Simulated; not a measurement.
**EuIrGe3**

Method: PBE+U (U_eff = 6 eV on Eu 4f), scalar-relativistic; collinear spin; PAW, 420 eV, Γ-centred 6×6×6 mesh, 0.05 eV Gaussian smearing. The datasets are the program's generated set soft_2.

```
Eu Ge Ir
1.0
    -2.24289    2.24289    5.08086
     2.24289   -2.24289    5.08086
     2.24289    2.24289   -5.08086
Eu Ge Ir
1 3 1
Direct
  0.99967 0.99967 0.00000
  0.24444 0.74444 0.50000
  0.74444 0.24444 0.50000
  0.58550 0.58550 0.00000
  0.34854 0.34854 0.00000
```

The chain of runs began from a structure of the Materials Project database, expanded in volume; all values here are this work's own. Such entries can be computed or ordered models and not known phases.

Starting moments: Eu 7.6 μB on each such atom, all parallel.

The open shells were started in several ways at this geometry:
- carried from the relaxation
- from atoms, symmetry kept, no search for lower states
- from atoms, default search
- from atoms, wider search

**Question.** Do they end in different states?

**Answer.** No. All 4 end within 0.5 meV/atom, with a gap of zero (metallic), spin moments Eu 6.91 μB and occupations Eu1 up: 0.99 0.99 0.99 0.99 0.99 1.00 1.00; Eu1 down: 0.00 0.00 0.00 0.00 0.00 0.00 0.00.

These numbers lack spin–orbit coupling. Site moments are of spin, integrated over atomic spheres. The k-mesh is coarse, so small energy differences aren't converged.

Timing: 5 of the runs behind this (inputs of 5 atoms) took 3.4 to 36 s of wall time each (median 21 s), on 4 threads of AMD EPYC 9R45 (Zen 5). Launch command: `dft run input.yaml --threads 4 --pin off --max-ram 7168MiB --backend cpu --events-out ev --progress --plain --runs-dir out`. The hosts were shared, so the times are rough. The program was a development build.
